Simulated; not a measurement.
# SnS (Fm-3m): exact exchange against the cheap answer

How far do hybrid functionals move SnS (Fm-3m) from its cheap description, and at what price?

Computed with an electronic-structure code (DFT at several levels, plane waves, PAW, unless a step's input says otherwise).

1 further run of the same task is left out (it didn't finish). Runs told in other sessions of the task aren't counted.

**1. The system as given**

It takes space group Fm-3m (No. 225, cubic). The conventional cell has a = 5.800 Å, b = 5.800 Å, c = 5.800 Å, α = 90.00°, β = 90.00°, γ = 90.00°. Sn (site symmetry m-3m) has 6 S at 2.90 Å in its first shell of neighbours. Around S (site symmetry m-3m) lie 6 Sn at 2.90 Å.

As a file:

```
Sn S
1.0
     0.00000    2.90000    2.90000
     2.90000    0.00000    2.90000
     2.90000    2.90000    0.00000
Sn S
1 1
Direct
  0.50000 0.50000 0.50000
  0.00000 0.00000 0.00000
```

An earlier run on this cell at PBE gave 1.30 GPa at 24.389 Å³/atom (8×8×8 mesh), gap on the mesh 0.63 eV.

All runs below keep this geometry.

Levels to run, all on a 4×4×4 mesh: PBE; PBE0 + D4; HSE06 form (screening 0.6 Å⁻¹); PBE0; B3LYP. Hardware: 4 threads of Arm Neoverse V2, shared host.

**2. PBE**

The input, input.yaml:

```yaml
crystal:
  lattice:
    - [0.0, 2.9, 2.9]
    - [2.9, 0.0, 2.9]
    - [2.9, 2.9, 0.0]
  atoms:
    - { symbol: Sn, position: [0.5, 0.5, 0.5] }
    - { symbol: S, position: [0.0, 0.0, 0.0] }
basis:
  ecutwfc: 420
  ecutrho_ratio: 4
kpoints:
  mp_grid: { grid: [4, 4, 4] }
hamiltonian:
  xc: pbe
scf:
  occupations: { method: gaussian, width: 0.05 }
output:
  forces: true
  stress: true
  eigenvalues: true
  populations: true
  write_density: true
  write_potential: true
  elf: true
  volumetric_format: npy
```

Command:

```bash
> dft run input.yaml --threads 4 --pin off --max-ram 8192MiB --backend cpu --events-out ev --progress --plain --runs-dir out
```

Log (excerpt; [...] marks lines left out):

```text
Warning: RAYON_NUM_THREADS=4 ignored (pool sized by the plan → 4); use --threads N
[...]
Pseudopotentials: kind: paw
Pseudopotential: Sn, paw, valence charge 14, recommended cutoff 420 eV (normal), Sn.paw
Pseudopotential: S, paw, valence charge 6, recommended cutoff 420 eV (normal), S.paw
Functional definition: PBE
[...]
Crystal: 2 atoms, lattice volume = 48.778 Å³
Basis set: ecut = 420 eV, 941 PW (Γ), exchange–correlation on 60×60×60 points (8 copies of the dense FFT grid, shifted against one another)
Bands: 14, of which v1, the nominal top of the filled ones, is band 10 counted from 1 (9 counted from 0)
Symmetry: 48 space group operations
Space group: Fm-3m (ITA 225), of the structure as read, at distance tolerance 3.7e-5 Å
k-points: 8 of 64
[...]
SCF iter   1: F=—  HF=-6927.140628 eV  |F-HF|=—  |Δ(HF+E_count)|=         —  Δρ=2.93e-3  dr2=6.56e-3  ethr=1.77e-3  ⟨swp⟩=5.5  Hψ=624  notcnv=0
[...]
SCF iter   6: F=-6927.138296 eV  HF=-6927.138296 eV  |F-HF|=8.46e-11  |Δ(HF+E_count)|=   3.58e-8  Δρ=1.73e-6  dr2=1.67e-9  ethr=3.64e-10  ⟨swp⟩=6.0  Hψ=638  notcnv=0
[...]
SCF converged after 6 iterations
Free energy (F): -6927.138296 eV
[...]
E sigma→0 (E₀):  -6927.138296 eV
Fermi energy:    8.953252 eV
[...]
--- Forces (eV/Å), atoms counted from 1 ---
  atom   1  Sn     0.00000000    -0.00000000    -0.00000000
  atom   2  S     -0.00000000     0.00000000     0.00000000
[...]
--- Stress (GPa, compression-positive) ---
       -0.258196       0.000000       0.000000
        0.000000      -0.258196       0.000000
        0.000000       0.000000      -0.258196
  P = ⅓ Tr σ = -0.2582 GPa (-2.582 kbar)
--- Band table (eV; the first three rows and the last of 8) ---
  k-point 0: bands = ["-13.0252", "-13.0252", "-13.0252", "-13.0186", "-13.0186", "-5.4131", "3.8056", "6.0070", "6.0070", "6.0070", "13.4727", "13.4727", "13.4727", "14.5740"]
[...]
--- Löwdin populations: 2 sites ---
  site symbol       q [e]
     0     Sn     13.5687
     1      S      6.3622
  spilling = 0.003451 (of n_electrons = 20.000000)
```

Run time: 0.31 s. Hardware: 4 threads of Arm Neoverse V2, shared host; peak memory 0.3 GiB.

Read off: volume 24.389 Å³/atom, pressure -0.26 GPa, gap on the mesh 0.61 eV.

The maps below are laid out on this run's own conventional cell (a, b, c = 5.800, 5.800, 5.800 Å).

Density in a lattice plane of the grid's cell (edges 5.80 and 5.80 Å, at 0.000 of the third edge), which holds Sn and S.

Ten even steps from '0' (-0.01 e/Å³) to '9' (15.02 e/Å³):
```
000000000025752000000000
000000000011211000000000
000000000000000000000000
000000000000000000000000
000000000000000000000000
000000000000000000000000
000000000000000000000000
211000000000000000000011
752000000000000000000025
983100000000000000000138
752000000000000000000025
211000000000000000000011
000000000000000000000000
000000000000000000000000
000000000000000000000000
000000000000000000000000
000000000000000000000000
000000000011211000000000
000000000025752000000000
000000000138983100000000
```
Columns run along the first of these edges and rows up along the second, over one cell in 24 and 20 even steps from the bottom left corner. Atoms in the plane (fractional): Sn at (0.00, 0.50), Sn at (0.50, 0.00), S at (0.00, 0.00), S at (0.50, 0.50).

ELF in the same plane.

Values, 12 rows by 12 columns:
```
0.59 0.81 0.76 0.32 0.32 0.24 0.08 0.24 0.32 0.32 0.76 0.81
0.83 0.76 0.48 0.16 0.26 0.32 0.33 0.32 0.26 0.16 0.48 0.76
0.38 0.32 0.16 0.07 0.16 0.32 0.38 0.32 0.16 0.07 0.16 0.32
0.33 0.32 0.26 0.16 0.48 0.76 0.83 0.76 0.48 0.16 0.26 0.32
0.08 0.24 0.32 0.32 0.76 0.81 0.59 0.81 0.76 0.32 0.32 0.24
0.01 0.08 0.33 0.38 0.83 0.59 0.02 0.59 0.83 0.38 0.33 0.08
0.08 0.24 0.32 0.32 0.76 0.81 0.59 0.81 0.76 0.32 0.32 0.24
0.33 0.32 0.26 0.16 0.48 0.76 0.83 0.76 0.48 0.16 0.26 0.32
0.38 0.32 0.16 0.07 0.16 0.32 0.38 0.32 0.16 0.07 0.16 0.32
0.83 0.76 0.48 0.16 0.26 0.32 0.33 0.32 0.26 0.16 0.48 0.76
0.59 0.81 0.76 0.32 0.32 0.24 0.08 0.24 0.32 0.32 0.76 0.81
0.02 0.59 0.83 0.38 0.33 0.08 0.01 0.08 0.33 0.38 0.83 0.59
```
Columns run along the first of these edges and rows up along the second, over one cell in 12 and 12 even steps from the bottom left corner. Atoms in the plane (fractional): Sn at (0.00, 0.50), Sn at (0.50, 0.00), S at (0.00, 0.00), S at (0.50, 0.50).

Both are smooth fields of the valence electrons: close to the nuclei they are not physical.

Maxima of ELF outside the ion cores: 0.86 in the shell around S, 0.8 Å from S.

**3. PBE0 + D4**

Changes to input.yaml since step 2:

```diff
@@ -14,5 +14,7 @@
 hamiltonian:
-  xc: pbe
+  xc: pbe0
+  dispersion: d4
 scf:
   occupations: { method: gaussian, width: 0.05 }
+  n_extra_bands: 9
 output:
@@ -22,2 +24,3 @@
   populations: true
+  dos: { projected: true, de: 0.02 }
   write_density: true
```

Command:

```bash
> dft run input.yaml --threads 4 --pin off --max-ram 8192MiB --backend cpu --events-out ev --progress --plain --runs-dir out
```

Log (excerpt; [...] marks lines left out):

```text
Warning: output.stress: scf.convergence.dr2_threshold = 1e-7 eV (the SCF's general default) is looser than the 2e-10 eV advised for a printed stress (1e-10 eV for each atom of the cell: 2). What an SCF threshold leaves in a stress goes as its square root, and in the free energy as the [...]
Warning: output.stress: scf.exx.energy_threshold = 1e-6 eV is looser than the 2e-8 eV advised for a stress under a hybrid functional (1e-8 eV for each atom of the cell: 2). Every SCF of the exchange loop can meet its threshold on dr2 while the loop round them stops early: no threshold on [...]
Warning: RAYON_NUM_THREADS=4 ignored (pool sized by the plan → 4); use --threads N
scf.n_extra_bands = 9 over 10 filled bands (N_el = 20.0): the run solves 19 bands
[...]
[... 3 set-up lines as earlier in the session ...]
Functional definition: PBE0
[...]
Crystal: 2 atoms, lattice volume = 48.778 Å³
Basis set: ecut = 420 eV, 941 PW (Γ), exchange–correlation on 60×60×60 points (8 copies of the dense FFT grid, shifted against one another)
[...]
hybrid outer 2: dexx = +5.185e-7 eV, tail = 1.41e-8 eV, Δε = 3.66e-3 eV (about 1.26e-4 eV left of the loop's levels)
hybrid SCF converged: 2 outer / 11 inner (+3 warm-up), last move |dexx| = 5.18e-7 eV, tail = 1.41e-8 eV
Stability not checked: this state was not tested for a lower state beside it, because the functional holds exact exchange (a hybrid, or Hartree-Fock), whose exchange loop this test does not read (fock_operator; see scf.lower_state_search)
Free energy (F): -6931.713027 eV
Frozen-core exchange: fock
[...]
E sigma→0 (E₀):  -6931.713027 eV
Fermi energy:    8.982847 eV
[...]
--- Forces (eV/Å), atoms counted from 1 ---
  atom   1  Sn     0.00000000     0.00000000     0.00000000
  atom   2  S     -0.00000000    -0.00000000     0.00000000
[...]
--- Stress (GPa, compression-positive) ---
       -3.756636       0.000000       0.000000
        0.000000      -3.756636      -0.000000
        0.000000      -0.000000      -3.756636
  P = ⅓ Tr σ = -3.7566 GPa (-37.566 kbar)
--- Band table (eV; the first three rows and the last of 8) ---
  k-point 0: bands = ["-15.8923", "-15.8923", "-15.8874", "-15.8874", "-15.8874", "-7.7096", "2.8277", "4.9914", "4.9914", "4.9914", "14.4392", "14.4392", "14.4392", "15.3741", "15.3741", "15.3741", "17.7277", "17.7277", "18.0844"]
[...]
--- Löwdin populations: 2 sites ---
  site symbol       q [e]
     0     Sn     13.5058
     1      S      6.4205
  spilling = 0.003682 (of n_electrons = 20.000000)
```

It took 4 s on 4 threads of Arm Neoverse V2, shared host; peak memory 0.64 GiB.

Read off: volume 24.389 Å³/atom, pressure -3.76 GPa, gap on the mesh 0.97 eV.

States per cell in windows of 1 eV (zero at the valence-band top), total and by projection:

```csv
from,to,total,S 3p,Sn 5p,Sn 5s
-7,-6,0.19,0.07,0.04,0.07
-6,-5,1.23,0.79,0.35,0.06
-5,-4,1.52,1.19,0.30,0.01
-4,-3,1.31,1.10,0.16,0.04
-3,-2,0.86,0.40,0.18,0.25
-2,-1,0.83,0.35,0.19,0.22
-1,0,0.08,0.02,0.04,0.01
0,1,0.00,0.00,0.00,0.00
1,2,0.15,0.05,0.05,0.03
2,3,1.43,0.26,0.90,0.06
3,4,1.70,0.22,1.15,0.02
```

Below -7 eV the file holds 2.0 more states, down to its end at -10 eV.

The maps below are laid out on this run's own conventional cell (a, b, c = 5.800, 5.800, 5.800 Å).

Density in a lattice plane of the grid's cell (edges 5.80 and 5.80 Å, at 0.000 of the third edge), which holds Sn and S.

Ten even steps from ' ' (-0.02 e/Å³) to '@' (15.07 e/Å³):
```
                    ::++##++::                  
                    ....::....                  
                                                
                                                
                                                
                                                
                                                
::....                                      ....
##++::                                      ::++
@@%%--..                                  ..--%%
##++::                                      ::++
::....                                      ....
                                                
                                                
                                                
                                                
                                                
                    ....::....                  
                    ::++##++::                  
                  ..--%%@@%%--..                
```
Columns run along the first of these edges and rows up along the second, over one cell in 24 and 20 even steps from the bottom left corner. Atoms in the plane (fractional): Sn at (0.00, 0.50), Sn at (0.50, 0.00), S at (0.00, 0.00), S at (0.50, 0.50).

ELF in the same plane.

Ten even steps from ' ' (0.01) to '@' (0.85):
```
::==%%@@@@##==------..      ..------==##@@@@%%==
@@@@@@@@%%++----------::..::----------++%%@@@@@@
@@@@@@%%**--::::------------------::::--**%%@@@@
%%##**++--......::::----------::::......--++**##
====--::....  ....::--======--::....  ....::--==
------::::......--++**##%%##**++--......::::----
----------::::--**%%@@@@@@@@@@%%**--::::--------
..::----------++%%@@@@@@@@@@@@@@%%++----------::
    ..------==##@@@@%%==::==%%@@@@##==------..  
      ------==##@@@@**..  ..**@@@@##==------    
    ..------==##@@@@%%==::==%%@@@@##==------..  
..::----------++%%@@@@@@@@@@@@@@%%++----------::
----------::::--**%%@@@@@@@@@@%%**--::::--------
------::::......--++**##%%##**++--......::::----
====--::....  ....::--======--::....  ....::--==
%%##**++--......::::----------::::......--++**##
@@@@@@%%**--::::------------------::::--**%%@@@@
@@@@@@@@%%++----------::..::----------++%%@@@@@@
::==%%@@@@##==------..      ..------==##@@@@%%==
  ..**@@@@##==------          ------==##@@@@**..
```
Columns run along the first of these edges and rows up along the second, over one cell in 24 and 20 even steps from the bottom left corner. Atoms in the plane (fractional): Sn at (0.00, 0.50), Sn at (0.50, 0.00), S at (0.00, 0.00), S at (0.50, 0.50).

Both are smooth fields of the valence electrons: close to the nuclei they are not physical.

The highest ELF values outside the cores: 0.86 in the shell around S, 0.8 Å from S.

[end of part 1 of 2]
